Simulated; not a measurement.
# Cs2CdCl4 under changes of volume

One of the cells (33.359 Å³/atom); the others are scaled copies at fixed shape and fractional positions:

```xyz
7
Lattice="-2.6300 2.6300 8.4400 2.6300 -2.6300 8.4400 2.6300 2.6300 -8.4400" Properties=species:S:1:pos:R:3 pbc="T T T"
Cs    0.0000    0.0000   10.8538
Cs    0.0000    0.0000    6.0262
Cd    0.0000    0.0000    0.0000
Cl    2.6300    0.0000    0.0000
Cl    0.0000    2.6300    0.0000
Cl    0.0000    0.0000   14.3649
Cl    0.0000    0.0000    2.5151
```

```yaml
Program: an electronic-structure code
Functional: PBE
Potentials_or_basis: built-in PAW
Cutoff: "420 eV (not typed: the program's choice for these potentials)"
k_mesh: 7 × 7 × 7
Occupations: fermi-dirac, width 0.05 eV
Spin: no spin polarisation
```

```tsv
volume (Å³/atom)	energy over the lowest point (meV/atom)	pressure (GPa)	gap on the mesh (eV)	largest force (eV/Å)
31.358	?	?	?	?
32.025	33.64	3.2	3.60	0.862
32.692	21.80	2.5	3.54	0.729
33.359	12.80	1.8	3.48	0.607
34.026	6.34	1.3	3.43	0.494
34.694	2.16	0.8	3.37	0.389
35.361	0.00	0.3	3.31	0.293
```

Q: What does the run at 31.358 Å³/atom give?

A: Energy over the lowest point 48.64 meV/atom; pressure 4.0 GPa; gap on the mesh 3.66 eV; largest force 1.006 eV/Å.

Worked out: A Birch-Murnaghan fit of order 3 (a polynomial in V^(-2/3)) to the other rows has its minimum at 35.82 Å³/atom, just outside them, with B0 = V·E''(V) = 22 GPa and B' = 5.0 at fixed shape and positions, which overstates the stiffness. It gives 48.67 meV/atom at 31.358 Å³/atom, against the run's 48.64, and -dE/dV = 4.0 GPa, against 4.0. A straight line through the other rows of the gap, of slope -2.9 eV per unit of ln V, extrapolates to 3.66 eV, against the run's 3.66.

Energies are extrapolated to zero smearing.

Caveats: odd divisions of the mesh miss points on the zone boundary, where band edges often lie, so the gap on the mesh can be too wide; spin-orbit coupling is left out, which moves the levels of the heavy elements; forces of over 1 eV/Å show positions far from the minimum, so gaps and moduli don't describe the material at rest (some runs).

A mesh can miss the band edges.

Time and hardware: 7 timed runs behind this (PBE single point; inputs of 7 atoms) took 11 to 16 s of wall time each (median 11 s), on 4 threads of Arm Neoverse N1. Launch command: `dft run input.yaml --threads 4 --pin off --max-ram 10240MiB --backend cpu --events-out ev --progress --plain --runs-dir out`. The hosts were shared, so the times are rough. The program was a development build.
